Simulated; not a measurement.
CsAu under changes of volume

One of the cells (38.600 Å³/atom); the others are scaled copies at fixed shape and fractional positions:

```
CELL_PARAMETERS angstrom
4.25800 0.00000 0.00000
0.00000 4.25800 0.00000
0.00000 0.00000 4.25800
ATOMIC_POSITIONS crystal
Au 0.00000 0.00000 0.00000
Cs 0.50000 0.50000 0.50000
```

* Program: an electronic-structure code
* Functional: r2SCAN
* Potentials or basis: all-electron LAPW, scalar-relativistic
* Cutoff: 123 eV (chosen from the basis error)
* Basis error allowed: 0.001 eV/atom
* k mesh: 6 × 6 × 6
* Occupations: fermi-dirac, width 0.05 eV
* Spin: no spin polarisation

| volume (Å³/atom) | energy over the lowest point (meV/atom) | pressure (GPa) | gap on the mesh (eV) |
| --- | --- | --- | --- |
| 36.284 | 9.91 | 1.2 | 1.22 |
| 37.056 | 4.92 | 0.8 | 1.25 |
| 37.828 | 1.72 | 0.5 | 1.28 |
| 38.600 | ? | ? | ? |
| 39.372 | 0.00 | -0.1 | 1.33 |
| 40.144 | 1.12 | -0.4 | 1.36 |
| 40.916 | 3.38 | -0.6 | 1.38 |

What does the run at 38.600 Å³/atom give?

Energy over the lowest point 0.15 meV/atom; pressure 0.2 GPa; gap on the mesh 1.30 eV.

Worked out: A Birch-Murnaghan fit of order 3 (a polynomial in V^(-2/3)) to the other rows has its minimum at 39.07 Å³/atom with B0 = V·E''(V) = 14.0 GPa and B' = 4.9. It gives 0.15 meV/atom at 38.600 Å³/atom, against the run's 0.15, and -dE/dV = 0.2 GPa, against 0.2. A straight line through the other rows of the gap, of slope 1.34 eV per unit of ln V, gives 1.30 eV, against the run's 1.30.

Energies are extrapolated to zero smearing.

Caveats: spin-orbit coupling is left out, which moves the levels of the heavy elements.

A mesh can miss the band edges.

Timing: 7 timed runs behind this (r2SCAN single point; inputs of 2 atoms) took 9 to 9.5 s of wall time each (median 9.2 s), on one thread of Arm Neoverse V1. Launch command: `dft run input.yaml --threads 1 --pin off --max-ram 3072MiB --backend cpu --events-out ev --progress --plain --runs-dir out`. The hosts were shared with other jobs. The program was a development build.
